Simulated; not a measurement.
Predict the output of the script below (the Python package of the program (0.2.0)).

`drho.py`:
```python
"""Density of BiSe less that of its sublattices."""

import dft as az
import numpy as np

FUNCTIONAL = "lda"
CUTOFF = 460
KMESH = (8, 8, 8)

vectors0 = np.array([
    [0.0, 2.995, 2.995],
    [2.995, 0.0, 2.995],
    [2.995, 2.995, 0.0],
])
sites = [
    ("Bi", (0.0, 0.0, 0.0)),
    ("Se", (0.5, 0.5, 0.5)),
]


def crystal_on(cell):
    crystal = az.Crystal(lattice=az.Lattice.of(cell))
    for symbol, position in sites:
        crystal = crystal.atom(symbol, position)
    return crystal

# one cutoff and one grid for all runs, so that the fields can be subtracted
def solve(crystal):
    return (
        crystal.calculation()
        .functional(FUNCTIONAL)
        .occupations(az.OccupationsMethod.FERMI_DIRAC)
        .basis(CUTOFF, grid_basis="typed")
        .kpoints(*KMESH)
        .density()
        .run(threads=1)
    )


whole = solve(crystal_on(vectors0))
difference = whole.density().channels[0].density_e_per_ang3.copy()
binding = whole.report["free_energy_ev"]
for element in ["Bi", "Se"]:
    part = az.Crystal(lattice=az.Lattice.of(vectors0))
    for symbol, position in sites:
        if symbol == element:
            part = part.atom(symbol, position)
    alone = solve(part)
    difference -= alone.density().channels[0].density_e_per_ang3
    binding -= alone.report["free_energy_ev"]
    print(f"{element} sublattice: {alone.report['n_electrons']:g} electrons, {alone.report['n_iterations']} iterations")

voxel = abs(np.linalg.det(vectors0)) / difference.size
print(f"energy of the crystal less its unpolarised sublattices: {binding / len(sites):.4f} eV/atom")
print(f"net charge of the difference {difference.sum() * voxel:.5f} e, charge rearranged {0.5 * np.abs(difference).sum() * voxel:.3f} e")
print(f"extremes {difference.min():.4f} and {difference.max():.4f} e/A^3")
for (symbol, position) in sites:
    index = tuple(int(round(p * n)) % n for p, n in zip(position, difference.shape))
    print(f"  change of the pseudo-density at the grid point nearest {symbol}: {difference[index]:+.4f} e/A^3")
```

```console
$ python drho.py
Bi sublattice: 15 electrons, 6 iterations
Se sublattice: 16 electrons, 6 iterations
energy of the crystal less its unpolarised sublattices: -2.2544 eV/atom
net charge of the difference 0.00000 e, charge rearranged 0.325 e
extremes -0.0668 and 0.0494 e/A^3
  change of the pseudo-density at the grid point nearest Bi: -0.0099 e/A^3
  change of the pseudo-density at the grid point nearest Se: -0.0668 e/A^3
```

Caveats:
- The mesh is modest for a metal, so energies can be off by several to tens of meV an atom and pressures by half a GPa or more; differences at equal mesh fare better.
- Spin-orbit coupling, which matters for elements this heavy, is left out.
- Densities and potentials on the grid are those of the valence electrons, and inside the cores they hang on the potentials used.
- The structure is a deposited one; some such entries were measured under pressure or heat, so a shift against it needn't be the functional's error alone.
- Charge moved counts every rearrangement, bonding and polarisation too, and is no transfer between atoms; the bare sublattices are artificial references. Values near the nuclei depend on the potentials.
- Finished in 4.5 s on 1 thread of Arm Neoverse V1 (shared host), peak memory 0.39 GiB.
